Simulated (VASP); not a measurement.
# ZnSnP2 (I-42d) in VASP: a series of runs

The runs below take ZnSnP2 through relaxation of cell and atoms, with PBEsol.

All numbers are computed with VASP 6.6.1; they aren't measurements. Logs are shortened: lines on timing, memory, paths and dates and some standing lists are left out, and cuts for length are marked.

## 1. Starting point

Symmetry: I-42d, No. 122, tetragonal system. The conventional cell has a = 5.648 Å, b = 5.648 Å, c = 11.324 Å, α = 90.00°, β = 90.00°, γ = 90.00°. Zn (site symmetry -4) is surrounded by 4 P at 2.38 Å. Around Sn (site symmetry -4) lie 4 P at 2.52 Å. Around P (site symmetry 2) lie 2 Zn at 2.38 Å and 2 Sn at 2.52 Å.

The cell comes from a database or a generator and needn't be the stable form of this composition.

## 2. Relaxation of cell and atoms, PBEsol

The input, INCAR:

```
SYSTEM = ZnSnP2
PREC = Accurate
ENCUT = 600
EDIFF = 1E-6
ISMEAR = 0
SIGMA = 0.03
LREAL = .FALSE.
LASPH = .TRUE.
NELM = 80
ALGO = Normal
ISIF = 3
LWAVE = .FALSE.
LCHARG = .FALSE.
GGA = PS
IBRION = 2
NSW = 90
EDIFFG = -0.01
KPAR = 2
```

The input, KPOINTS:

```
Automatic mesh
0
G
  8 8 8
  0 0 0
```

The input, POSCAR:

```
ZnSnP2
1.0
   -2.8237507000      2.8237507000      5.6621699000
    2.8237507000     -2.8237507000      5.6621699000
    2.8237507000      2.8237507000     -5.6621699000
Zn Sn P
2 2 4
Direct
    0.7500000000      0.2500000000      0.5000000000
    0.0000000000      0.0000000000      0.0000000000
    0.2500000000      0.7500000000      0.5000000000
    0.5000000000      0.5000000000      0.0000000000
    0.3750000000      0.3536230800      0.4786230800
    0.6463769200      0.1250000000      0.0213769200
    0.1036230800      0.6250000000      0.9786230800
    0.8750000000      0.8963769200      0.5213769200
```

Potentials or basis: VASP PAW PBE potentials, release 64 (Zn, Sn_d, P).

On the command line:

```sh
cat potpaw_PBE.64/Zn/POTCAR potpaw_PBE.64/Sn_d/POTCAR potpaw_PBE.64/P/POTCAR > POTCAR
mpirun -np 2 vasp_std > vasp.out
```

OUTCAR:

```text
SYSTEM = ZnSnP2
   PREC = Accurate
   ENCUT = 600
   EDIFF = 1E-6
   ISMEAR = 0
   LREAL = .FALSE.
   LASPH = .TRUE.
   NELM = 80
   ISIF = 3
   GGA = PS
   IBRION = 2
   NSW = 90
   EDIFFG = -0.01

 ion  position               nearest neighbor table
   1  0.750  0.250  0.500-   7 2.38   6 2.38   5 2.38   8 2.38
   2  0.000  0.000  0.000-   5 2.38   6 2.38   7 2.38   8 2.38
   3  0.250  0.750  0.500-   6 2.52   5 2.52   8 2.52   7 2.52
   4  0.500  0.500  0.000-   8 2.52   6 2.52   7 2.52   5 2.52
   5  0.375  0.354  0.479-   2 2.38   1 2.38   4 2.52   3 2.52
   6  0.646  0.125  0.021-   1 2.38   2 2.38   4 2.52   3 2.52
   7  0.104  0.625  0.979-   1 2.38   2 2.38   3 2.52   4 2.52
   8  0.875  0.896  0.521-   1 2.38   2 2.38   3 2.52   4 2.52

  LATTYP: Found a body centered tetragonal cell.
 ALAT       =     5.6475014000
 C/A-ratio  =     2.0051946866

  Lattice vectors:

 A1 = (  -2.8237507000,   2.8237507000,   5.6621699000)
 A2 = (   2.8237507000,  -2.8237507000,   5.6621699000)
 A3 = (   2.8237507000,   2.8237507000,  -5.6621699000)

Analysis of symmetry for initial positions (statically):
=====================================================================
 Subroutine PRICEL returns:
 Original cell was already a primitive cell.

 Routine SETGRP: Setting up the symmetry group for a
 body centered tetragonal supercell.

 Subroutine GETGRP returns: Found  8 space group operations
 (whereof  4 operations were pure point group operations)
 out of a pool of 16 trial point group operations.

The static configuration has the point symmetry S_4 .
 The point group associated with its full space group is D_2d.

Analysis of symmetry for dynamics (positions and initial velocities):
=====================================================================
 Subroutine PRICEL returns:
 Original cell was already a primitive cell.

 Routine SETGRP: Setting up the symmetry group for a
 body centered tetragonal supercell.

 Subroutine GETGRP returns: Found  8 space group operations
 (whereof  4 operations were pure point group operations)
 out of a pool of 16 trial point group operations.

The dynamic configuration has the point symmetry S_4 .
 The point group associated with its full space group is D_2d.

 Subroutine INISYM returns: Found  8 space group operations
 (whereof  4 operations are pure point group operations),
 and found     1 'primitive' translations

----------------------------------------------------------------------------------------

                                     Primitive cell

  volume of cell :     180.5908

  direct lattice vectors                    reciprocal lattice vectors
    -2.823750700  2.823750700  5.662169900     0.000000000  0.177069456  0.088305369
     2.823750700 -2.823750700  5.662169900     0.177069456  0.000000000  0.088305369
     2.823750700  2.823750700 -5.662169900     0.177069456  0.177069456  0.000000000

  length of vectors
     6.928730332  6.928730332  6.928730332     0.197867204  0.197867204  0.250414026

  position of ions in fractional coordinates (direct lattice)
     0.750000000  0.250000000  0.500000000
     0.000000000  0.000000000  0.000000000
     0.250000000  0.750000000  0.500000000
     0.500000000  0.500000000  0.000000000
     0.375000000  0.353623080  0.478623080
     0.646376920  0.125000000  0.021376920
     0.103623080  0.625000000  0.978623080
     0.875000000  0.896376920  0.521376920

  ion indices of the primitive-cell ions
   primitive index   ion index
                 1           1
                 2           2
                 3           3
                 4           4
                 5           5
                 6           6
                 7           7
                 8           8

----------------------------------------------------------------------------------------

 KPOINTS: Automatic mesh

Automatic generation of k-mesh.
 Grid dimensions read from file:
 generate k-points for:    8    8    8

 Generating k-lattice:

  Cartesian coordinates                     Fractional coordinates (reciprocal lattice)
     0.000000000  0.022133682  0.011038171     0.125000000  0.000000000 -0.000000000
     0.022133682  0.000000000  0.011038171     0.000000000  0.125000000 -0.000000000
     0.022133682  0.022133682  0.000000000     0.000000000  0.000000000  0.125000000

  Length of vectors
     0.024733400  0.024733400  0.031301753

  Shift w.r.t. Gamma in fractional coordinates (k-lattice)
     0.000000000  0.000000000  0.000000000

 Subroutine IBZKPT returns following result:
 ===========================================

 Found     59 irreducible k-points:

 Following reciprocal coordinates:
            Coordinates               Weight
  0.000000  0.000000  0.000000      1.000000
  0.125000  0.000000 -0.000000      8.000000
  0.250000  0.000000 -0.000000      8.000000
  0.375000  0.000000  0.000000      8.000000
  0.500000  0.000000 -0.000000      4.000000
  0.125000  0.125000 -0.000000      8.000000
[... 16 lines left out ...]
  0.250000  0.125000  0.125000     16.000000
  0.375000  0.125000  0.125000      8.000000
 [... further k-points ...]
   k-points           NKPTS =     59   k-points in BZ     NKDIM =     59   number of bands    NBANDS=     43
   number of dos      NEDOS =    301   number of ions     NIONS =      8
   total plane-waves  NPLWV = 175616
   dimension x,y,z NGX =    56 NGY =   56 NGZ =   56
   dimension x,y,z NGXF=   112 NGYF=  112 NGZF=  112
   ions per type =               2   2   4
   NGX,Y,Z   is equivalent  to a cutoff of  13.44, 13.44, 13.44 a.u.
   NGXF,Y,Z  is equivalent  to a cutoff of  26.87, 26.87, 26.87 a.u.
 SYSTEM =  ZnSnP2
   PREC   = accura    normal or accurate (medium, high low for compatibility)
   ISTART =      0    job   : 0-new  1-cont  2-samecut
   ICHARG =      2    charge: 1-file 2-atom 10-const
   ISPIN  =      1    spin polarized calculation?
   LNONCOLLINEAR =      F non collinear calculations
   LSORBIT =      F    spin-orbit coupling
   LASPH  =      T    aspherical Exc in radial PAW
   ENCUT  =  600.0 eV  44.10 Ry    6.64 a.u.  13.84 13.84 13.84*2*pi/ulx,y,z
   NELM   =     80;   NELMIN=  2; NELMDL= -5     # of ELM steps
   EDIFF  = 0.1E-05   stopping-criterion for ELM
   LREAL  =      F    real-space projection
   EDIFFG = -.1E-01   stopping-criterion for IOM
   NSW    =     90    number of steps for IOM
   IBRION =      2    ionic relax: 0-MD 1-quasi-New 2-CG
   NFREE  =      1    steps in history (QN), initial steepest desc. (CG)
   ISIF   =      3    stress and relaxation
   ISYM   =      2    0-nonsym 1-usesym 2-fastsym
   POTIM  = 0.5000    time-step for ionic-motion
   TEBEG  =    0.0;   TEEND  =   0.0 temperature during run
   PSTRESS=    0.0 pullay stress
   NELECT =      72.0000    total number of electrons
   NUPDOWN=      -1.0000    fix difference up-down
   EMIN   =  10.00;   EMAX   =-10.00  energy-range for DOS
   EFERMI =   0.00;   METHOD = LEGACY
   ISMEAR =     0;   SIGMA  =   0.03  broadening in eV -4-tet -1-fermi 0-gaus
   EFERMI_NEDOS =   21; number of points for ismear=-14 and -15
   IALGO  =     38    algorithm
   IMIX   =      4    mixing-type and parameters
     AMIX     =   0.40;   BMIX     =  1.00
     AMIX_MAG =   1.60;   BMIX_MAG =  1.00
  volume/ion in A,a.u.               =      22.57       152.34
  Fermi-wavevector in a.u.,A,eV,Ry     =   1.204908  2.276945 19.752975  1.451803
  Thomas-Fermi vector in A             =   2.340619
   LORBIT       =      0    0 simple, 1 ext, 2 COOP (PROOUT), +10 PAW based schemes
   GGA     = PS    functional components
   LHFCALC =     F    Hartree Fock is set to
   AEXX    =    0.0000 exact exchange contribution
   IVDW    =     0    specifies the selected vdW correction
   LEPSILON=     F    determine dielectric tensor
   LRPA    =     F    only Hartree local field effects (RPA)
 conjugate gradient relaxation of ions
 non-spin polarized calculation
 Gauss-broadening in eV      SIGMA  =   0.03
  energy-cutoff  :      600.00
  volume of cell :      180.59
 maximum number of plane-waves:      6048
   NGX = 27   NGY = 27   NGZ = 27

--------------------------------------- Ionic step        1  -------------------------------------------

 number of electron      72.0000005 magnetization

 Free energy of the ion-electron system (eV)
  ---------------------------------------------------
  ext. energy  EPLUGINS =         0.00000000
  ---------------------------------------------------
  free energy    TOTEN  =       -36.14671117 eV

  energy without entropy =      -36.14671117  energy(sigma->0) =      -36.14671117

------------------------ aborting loop because EDIFF is reached ----------------------------------------

  FORCE on cell =-STRESS in cart. coord.  units (eV):
  Direction    XX          YY          ZZ          XY          YZ          ZX
  --------------------------------------------------------------------------------------
  -------------------------------------------------------------------------------------
  Total       -0.7999864     -0.7999864     -0.8684307      0.0000000      0.0000000      0.0000000
  in kB       -7.0973729     -7.0973729     -7.7046013      0.0000000      0.0000000      0.0000000
  external PRESSURE =      -7.2997823 kB  Pullay stress =       0.0000000 kB
[... 153 lines left out ...]
  energy  without entropy=      -36.1550956393  energy(sigma->0) =      -36.15509564

--------------------------------------- Ionic step        5  -------------------------------------------

 number of electron      72.0000010 magnetization

 Free energy of the ion-electron system (eV)
  ---------------------------------------------------
  ext. energy  EPLUGINS =         0.00000000
  ---------------------------------------------------
  free energy    TOTEN  =       -36.15541286 eV

  energy without entropy =      -36.15541286  energy(sigma->0) =      -36.15541286

 E-fermi :   4.8642     XC(G=0):  -9.7905

 val. band max:        4.7367749600   @ k =   0.0000   0.0000   0.0000
 cond. band min:       5.5500059032   @ k =   0.0000   0.0000   0.0000
 fundamental gap:      0.8132309433
 Fermi energy:         4.8641909644

 k-point     1 :       0.0000    0.0000    0.0000
  band No.  band energies     occupation
      1     -16.7824      2.00000
      2     -16.7824      2.00000
      3     -16.7821      2.00000
      4     -16.7615      2.00000
      5     -16.7504      2.00000
      6     -16.7504      2.00000
[... 1093 lines left out ...]
     42       8.5815      0.00000
     43       8.6629      0.00000

 [... further k-points ...]

------------------------ aborting loop because EDIFF is reached ----------------------------------------

  FORCE on cell =-STRESS in cart. coord.  units (eV):
  Direction    XX          YY          ZZ          XY          YZ          ZX
  --------------------------------------------------------------------------------------
  -------------------------------------------------------------------------------------
  Total       -0.0266209     -0.0266209      0.0500716      0.0000000      0.0000000      0.0000000
  in kB       -0.2390572     -0.2390572      0.4496468      0.0000000      0.0000000      0.0000000
  external PRESSURE =      -0.0094892 kB  Pullay stress =       0.0000000 kB
[... 23 lines left out ...]
  FREE ENERGIE OF THE ION-ELECTRON SYSTEM (eV)
  ---------------------------------------------------
  free  energy   TOTEN  =       -36.1554128568 eV

  energy  without entropy=      -36.1554128568  energy(sigma->0) =      -36.15541286

 reached required accuracy - stopping structural energy minimisation
```

Run time: 16 min. Hardware: 2 MPI ranks of Intel Xeon Platinum 8488C (Sapphire Rapids), shared host; peak memory 0.75 GiB.

Results:

```yaml
Free_energy: -36.1554 eV
Relaxed_volume: 22.30 Å³/atom
Relaxed_cell: a = 6.899 Å, b = 6.899 Å, c = 6.899 Å, α = 131.88°, β = 131.88°, γ = 70.42°
Space_group_after_relaxing_to_0.05_Å: I-42d (No. 122)
Energy_gained_by_relaxing: 1.1 meV/atom
Ionic_steps: 5
Pressure_after_relaxing: 0.0 GPa
Band_gap_on_the_k_mesh: 0.81 eV, direct
```

Step by step:
```csv
step,energy change (eV),largest force (eV/Å),pressure (GPa),volume (Å³)
1,0.0000,0.1228,-0.73,180.59
2,-0.0065,0.0975,0.29,177.92
3,-0.0067,0.1010,0.15,178.27
4,-0.0084,0.0403,0.05,178.36
5,-0.0087,0.0009,0.00,178.41
```

Final structure:
```
Zn Sn P
1.0
    -2.81296    2.81296    5.63694
     2.81296   -2.81296    5.63694
     2.81296    2.81296   -5.63694
Zn Sn P
2 2 4
Direct
  0.75000 0.25000 0.50000
  0.00000 0.00000 0.00000
  0.25000 0.75000 0.50000
  0.50000 0.50000 0.00000
  0.37500 0.35103 0.47603
  0.64897 0.12500 0.02397
  0.10103 0.62500 0.97603
  0.87500 0.89897 0.52397
```

Levels at points of the mesh, in eV from the valence-band top:
```csv
k point,band 33,band 34,band 35,band 36,band 37,band 38,band 39,band 40
"(0.00, 0.00, 0.00)",-2.60,0.00,0.00,0.00,0.81,1.24,1.49,3.29
"(0.50, 0.00, 0.00)",-2.30,-1.97,-1.52,-1.02,2.48,2.58,2.69,3.60
"(0.50, 0.50, 0.00)",-1.12,-1.12,-0.84,-0.84,1.05,1.05,2.79,2.79
"(0.50, 0.50, 0.50)",-1.75,-1.75,-1.44,-1.44,1.25,1.25,1.27,1.27
```

Caveat: the PAW data sets were made with another functional, which shifts forces and pressure a little; spin-orbit coupling is left out, which moves the levels of the heavy elements.

[end of part 1 of 2]
